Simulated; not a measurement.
# AgI: levels along high-symmetry lines

```
Ag I
1.0
     0.00000    3.28210    3.28210
     3.28210    0.00000    3.28210
     3.28210    3.28210    0.00000
Ag I
1 1
Direct
  0.00000 0.00000 0.00000
  0.25000 0.25000 0.25000
```

Atoms are numbered in the order listed.

The conventional cell has a = 6.564 Å, b = 6.564 Å, c = 6.564 Å, α = 90.00°, β = 90.00°, γ = 90.00°. Ag (atom 1) is surrounded by 4 I at 2.84 Å. I (atom 2) has 4 Ag at 2.84 Å as nearest neighbours.

The cell is the one relaxed in the Materials Project (mp-22925), not relaxed further here; entries there can be hypothetical.

Spin–orbit coupling is left out, though it moves levels of the heavy atoms by tenths of an eV or more.

All numbers below come from an electronic-structure code, DFT, r2SCAN, all-electron LAPW, scalar-relativistic.

Numerical set-up: a Γ-centred 6×6×6 k mesh, Fermi–Dirac smearing of 0.02 eV, basis error target 0.5 meV/atom, no spin polarisation.

Points in fractions of the reciprocal vectors of this cell: Γ (0, 0, 0), X (-0.5, -0.5, 0), U (-0.375, -0.375, 0.25), K (-0.375, 0, 0.375), L (0, 0, 0.5), W (-0.5, -0.25, 0.25). The path joins them by straight lines in the order Γ–X–U–K–Γ–L–W–X; legs that retrace an earlier one aren't tabulated. Energies are in eV from the top of the valence band.

Problem. Is there a gap, and where are the band edges?

Solution. 1.83 eV, direct at Γ.

Problem. List the levels between -14 and 6 eV at the symmetry points.

Solution. 
Γ: -13.00, -4.14 (×3), -2.98 (×2), 0.00 (×3), 1.83
X: -12.63, -4.37, -3.63 (×2), -2.90, -2.86, -2.49, -1.71 (×2), 4.00, 4.26
U: -12.64, -4.17, -3.74, -3.59, -2.95, -2.93, -2.72, -1.92, -1.36, 4.36, 5.37
K: -12.64, -4.17, -3.74, -3.59, -2.95, -2.93, -2.72, -1.92, -1.36, 4.36, 5.37
L: -12.72, -3.99, -3.96 (×2), -2.95 (×2), -2.84, -0.69 (×2), 3.26
W: -12.63, -4.06, -3.80, -3.64, -3.04, -2.74, -2.69, -2.04, -1.57, 5.19, 5.52

Kohn–Sham gaps of semilocal functionals usually fall short of measured ones.

Timing: the run behind this (2 atoms in its input) took 31 s on one thread (processor not recorded). The program was a development build.
